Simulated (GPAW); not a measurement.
# SnS (Fm-3m) in GPAW: single point with PBE

Aim: the single point of SnS with PBE.

All numbers are computed with GPAW 26.7.0; they aren't measurements. Logs are shortened: lines on timing, memory, paths and dates and some standing lists are left out, and cuts for length are marked. The log counts tension as positive stress, the text compression.

## (1) The structure

It takes space group Fm-3m (No. 225, cubic). The conventional cell has a = 5.800 Å, b = 5.800 Å, c = 5.800 Å, α = 90.00°, β = 90.00°, γ = 90.00°. Sn (site symmetry m-3m) is surrounded by 6 S at 2.90 Å. S (site symmetry m-3m) is surrounded by 6 Sn at 2.90 Å.

Measurements of this composition are mostly on another form, of space group No. 62.

## (2) Single point, PBE

run.py

```python
from ase.io import read
from gpaw import PW
from gpaw.dft import DFT

atoms = read('POSCAR')

dft = DFT(atoms,
          mode=PW(600),
          xc='PBE',
          kpts={'size': (8, 8, 8), 'gamma': True},
          occupations={'name': 'fermi-dirac', 'width': 0.05},
          nbands=19,
          convergence={'density': 1e-05, 'energy': 1e-05},
          maxiter=150,
          txt='gpaw.txt')
print(f'Energy: {dft.calculate_energy():.6f} eV')
print('Forces (eV/A):')
print(dft.calculate_forces().round(4))
print('Stress (eV/A^3):', dft.calculate_stress().round(6))
dft.write_gpw_file('gs.gpw')
```

POSCAR

```
SnS
1.0
    0.0000000000      2.9000000000      2.9000000000
    2.9000000000      0.0000000000      2.9000000000
    2.9000000000      2.9000000000      0.0000000000
Sn S
1 1
Direct
    0.5000000000      0.5000000000      0.5000000000
    0.0000000000      0.0000000000      0.0000000000
```

Potentials or basis: GPAW PAW data sets (gpaw-data 1.2.1), pw.

Started as:

```sh
OMP_NUM_THREADS=1 python run.py
```

gpaw.txt:

```text
Diagonalizing LCAO Hamiltonian
Converting LCAO to pw mode

                Sn

       S

Atoms  # Å, Bohr magnetons
|   | symbol |        x |        y |        z |    initial magnetic moments |
|---|--------|----------|----------|----------|-----------------------------|
| 0 |     Sn | 2.900000 | 2.900000 | 2.900000 | ( 0.0000,  0.0000,  0.0000) |
| 1 |      S | 0.000000 | 0.000000 | 0.000000 | ( 0.0000,  0.0000,  0.0000) |

Unit cell  # Å
| periodic |        x |        y |        z |  lengths |    angles |
|----------|----------|----------|----------|----------|-----------|
|      yes | 0.000000 | 2.900000 | 2.900000 | 4.101219 | 60.000000 |
|      yes | 2.900000 | 0.000000 | 2.900000 | 4.101219 | 60.000000 |
|      yes | 2.900000 | 2.900000 | 0.000000 | 4.101219 | 60.000000 |

Number of symmetries: 48
Symmetry operations  # r_c * U_cc + t_c -> r_c
|    | kind |            matrix            |
|----|------|------------------------------|
|  0 |  σ   |  1, 0, 0,  1, 0,-1,  1,-1, 0 |
|  1 |  C2  |  1, 0, 0,  1,-1, 0,  1, 0,-1 |
|  2 |  E   |  1, 0, 0,  0, 1, 0,  0, 0, 1 |
|  3 |  σ   |  1, 0, 0,  0, 0, 1,  0, 1, 0 |
|  4 |  C4  |  1, 0,-1,  1, 0, 0,  1,-1, 0 |
|  5 |  S6  |  1, 0,-1,  1,-1, 0,  1, 0, 0 |
|  6 |  σ   |  1, 0,-1,  0, 1,-1,  0, 0,-1 |
|  7 |  C3  |  1, 0,-1,  0, 0,-1,  0, 1,-1 |
|  8 |  S6  |  1,-1, 0,  1, 0, 0,  1, 0,-1 |
|  9 |  C4  |  1,-1, 0,  1, 0,-1,  1, 0, 0 |
| 10 |  C3  |  1,-1, 0,  0,-1, 1,  0,-1, 0 |
| 11 |  σ   |  1,-1, 0,  0,-1, 0,  0,-1, 1 |
| 12 |  σ   |  0, 1, 0,  1, 0, 0,  0, 0, 1 |
| 13 |  C4  |  0, 1, 0,  0, 1,-1, -1, 1, 0 |
| 14 |  C3  |  0, 1, 0,  0, 0, 1,  1, 0, 0 |
| 15 |  S6  |  0, 1, 0, -1, 1, 0,  0, 1,-1 |
| 16 |  C2  |  0, 1,-1,  1, 0,-1,  0, 0,-1 |
| 17 |  σ   |  0, 1,-1,  0, 1, 0, -1, 1, 0 |
| 18 |  S4  |  0, 1,-1,  0, 0,-1,  1, 0,-1 |
| 19 |  C4  |  0, 1,-1, -1, 1, 0,  0, 1, 0 |
| 20 |  C3  |  0, 0, 1,  1, 0, 0,  0, 1, 0 |
| 21 |  σ   |  0, 0, 1,  0, 1, 0,  1, 0, 0 |
| 22 |  S6  |  0, 0, 1,  0,-1, 1, -1, 0, 1 |
| 23 |  C4  |  0, 0, 1, -1, 0, 1,  0,-1, 1 |
| 24 |  S4  |  0, 0,-1,  1, 0,-1,  0, 1,-1 |
| 25 |  C3  |  0, 0,-1,  0, 1,-1,  1, 0,-1 |
| 26 |  C2  |  0, 0,-1,  0,-1, 0, -1, 0, 0 |
| 27 |  S6  |  0, 0,-1, -1, 0, 0,  0,-1, 0 |
| 28 |  S4  |  0,-1, 1,  1,-1, 0,  0,-1, 0 |
| 29 |  C4  |  0,-1, 1,  0, 0, 1, -1, 0, 1 |
| 30 |  C2  |  0,-1, 1,  0,-1, 0,  1,-1, 0 |
| 31 |  σ   |  0,-1, 1, -1, 0, 1,  0, 0, 1 |
| 32 |  C3  |  0,-1, 0,  1,-1, 0,  0,-1, 1 |
| 33 |  S6  |  0,-1, 0,  0, 0,-1, -1, 0, 0 |
| 34 |  S4  |  0,-1, 0,  0,-1, 1,  1,-1, 0 |
| 35 |  C2  |  0,-1, 0, -1, 0, 0,  0, 0,-1 |
| 36 |  C2  | -1, 1, 0,  0, 1, 0,  0, 1,-1 |
| 37 |  S6  | -1, 1, 0,  0, 1,-1,  0, 1, 0 |
| 38 |  S4  | -1, 1, 0, -1, 0, 1, -1, 0, 0 |
| 39 |  C3  | -1, 1, 0, -1, 0, 0, -1, 0, 1 |
| 40 |  S6  | -1, 0, 1,  0, 0, 1,  0,-1, 1 |
| 41 |  C2  | -1, 0, 1,  0,-1, 1,  0, 0, 1 |
| 42 |  C3  | -1, 0, 1, -1, 1, 0, -1, 0, 0 |
| 43 |  S4  | -1, 0, 1, -1, 0, 0, -1, 1, 0 |
| 44 |  C2  | -1, 0, 0,  0, 0,-1,  0,-1, 0 |
| 45 |  i   | -1, 0, 0,  0,-1, 0,  0, 0,-1 |
| 46 |  σ   | -1, 0, 0, -1, 1, 0, -1, 0, 1 |
| 47 |  C2  | -1, 0, 0, -1, 0, 1, -1, 1, 0 |

BZ-sampling:
  Number of BZ points: 512
  Number of IBZ points: 29

  Monkhorst-Pack size: [8, 8, 8]
  Monkhorst-Pack shift: [0.0625, 0.0625, 0.0625]

K-points  # in reciprocal-cell coordinates
|     |                                coordinates |     weight |
|-----|--------------------------------------------|------------|
|   0 | (  0.00000000,   0.00000000,   0.00000000) | 0.00195312 |
|   1 | (  0.12500000,   0.12500000,   0.00000000) | 0.01171875 |
|   2 | (  0.12500000,   0.12500000,   0.12500000) | 0.01562500 |
|   3 | (  0.25000000,   0.12500000,   0.12500000) | 0.02343750 |
|   4 | (  0.25000000,   0.25000000,   0.00000000) | 0.01171875 |
|   5 | (  0.25000000,   0.25000000,   0.12500000) | 0.04687500 |
|   6 | (  0.25000000,   0.25000000,   0.25000000) | 0.01562500 |
|   7 | (  0.37500000,   0.25000000,  -0.37500000) | 0.04687500 |
|   8 | (  0.37500000,   0.25000000,   0.12500000) | 0.04687500 |
|   9 | (  0.37500000,   0.25000000,   0.25000000) | 0.04687500 |
| ... |                                            |            |
|  28 | (  0.50000000,   0.50000000,   0.50000000) | 0.00781250 |

Plane wave coefficients: 1660
Cutoff: 600.0 eV

Spin-components: 1 (collinear spins)
Bands:           19
Projectors:      11
Spin-degeneracy: 2
Datatype:        complex128

Density:
  Valence electrons: 20.0
  Components: 1
  Grid points: [24 24 24]
  Charge: 0.0  # |e|

Potential:
  Grid points: [24 24 24]

species:
  Sn:
    name:    Tin
    Z:       50.0
    valence: 14
    core:    36
    charge:  0.0  # [|e|]
    compensation charges:
      type: gauss
      rc: 0.38  # [Å]
      lmax: 2
    cutoffs:
      filter: 2.23  # [Å]
      core: 2.35  # [Å]
    projectors
    | kind |    occ | energy [eV] | rcut [Å] |
    |------|--------|-------------|----------|
    |   5s |  2.000 |     -10.538 |    1.201 |
    |   5p |  2.000 |      -3.696 |    1.270 |
    |   4d | 10.000 |     -25.845 |    1.185 |
    |    s |        |      16.674 |    1.201 |
    |    p |        |      23.515 |    1.270 |
    |    d |        |       1.367 |    1.185 |

    Using partial waves for Sn as LCAO basis

  S:
    name:    Sulfur
    Z:       16.0
    valence: 6
    core:    10
    charge:  0.0  # [|e|]
    compensation charges:
      type: gauss
      rc: 0.24  # [Å]
      lmax: 2
    cutoffs:
      filter: 1.77  # [Å]
      core: 1.66  # [Å]
    projectors
    | kind |    occ | energy [eV] | rcut [Å] |
    |------|--------|-------------|----------|
    |   3s |  2.000 |     -17.254 |    0.974 |
    |   3p |  4.000 |      -7.008 |    0.979 |
    |    s |        |       9.957 |    0.974 |
    |    p |        |      20.203 |    0.979 |
    |    d |        |       0.000 |    0.900 |

    Using partial waves for S as LCAO basis

Reference energy: -178868.313205  # eV

eigensolver:
  PPCG
  Converge bands: occupied
  niter=2

density mixing:
  MSR1-Mixer
  Pratt-step length: 0.05
  Maximum mixing coefficient: 0.75
  Old densities: 10
  SVD Regularization: 0.005
  Good broyden scale: 1.0
  Trust region scale: 1.0
  Backstep threshold: 4.0
  History deletion threshold: 6.0
  Fourier metric: weight=20.0, sigma=0.015

occupation numbers:
  Fermi-Dirac:
    width: 0.0500  # eV

poisson solver:
  ecut: 4800.0  # eV

xc functional:
  name: PBE with 2 nearest neighbor stencil

convergence criteria:
- Maximum integral of absolute [dens]ity change: 1e-05 electrons / valence electron
- Maximum [total energy] change in last 3 cyles: 1e-05 eV / valence electron
- Maximum integral of absolute [eigenst]ate change: 4e-08 eV^2 / valence electron
maximum number of iterations: 150

SCF iterations
|iter     | |      energy | eigst |  dens |
|---------|-|-------------|-------|-------|
|iter:   1| |   -9.249655 | -0.12 |       |
|iter:   2| |   -9.179764 | -2.19 | -1.23 |
|iter:   3| |   -8.964869 | -2.02 | -1.28 |
|iter:   4| |   -8.967042 | -4.00 | -1.88 |
|iter:   5| |   -8.967975 | -4.45 | -2.24 |
|iter:   6| |   -8.967991 | -5.95 | -3.25 |
|iter:   7| |   -8.967994c| -6.88 | -3.70 |
|iter:   8| |   -8.967995c| -8.19c| -4.66 |
|iter:   9| |   -8.967995c| -8.40c| -5.26c|
SCF steps: 9
Energy contributions relative to reference atoms: (reference = -178868.313205)

Energy contributions:
  Kinetic:          11.908375
  Coulomb:         -12.406134
  Zero:              0.091876
  External:          0.000000
  Xc:               -8.562086
  Entropy:          -0.000050
  Spinorbit:         0.000000
  ----------------------------
  Free energy:      -8.968020
  Extrapolated:     -8.967995

Forces  # eV/Ang
|        x |        y |        z |
|----------|----------|----------|
| -0.00000 |  0.00000 | -0.00000 |  # Sn   0
|  0.00000 | -0.00000 | -0.00000 |  # S    1

Stress tensor  # eV/Ang^3
|         x |         y |         z |
|-----------|-----------|-----------|
| -0.006785 | -0.000000 |  0.000000 |
| -0.000000 | -0.006785 |  0.000000 |
|  0.000000 |  0.000000 | -0.006785 |

Writing to gs.gpw (mode='')

  __  _  _
 | _ |_)|_||  |
 |__||  | ||/\| - 26.7.0

Input parameters:
  mode=PW(ecut=600.0),
  convergence={'density': 1e-05, 'energy': 1e-05},
  kpts=MonkhorstPack(size=(8, 8, 8), gamma=True),
  maxiter=150,
  nbands=19,
  occupations=Occupations(name='fermi-dirac', width=0.05),
  xc=XC(name='PBE')
# Writing to gs.gpw (mode='')
```

Run time: 18 s. Hardware: 1 thread of Arm Neoverse V1, shared host; peak memory 0.16 GiB.

Results:

* Free energy: -8.9680 eV
* Pressure: 1.1 GPa
* Band gap on the k mesh: 0.64 eV, indirect (least direct gap 0.65 eV)

Caveat: spin-orbit coupling is left out, which moves the levels of the heavy elements.
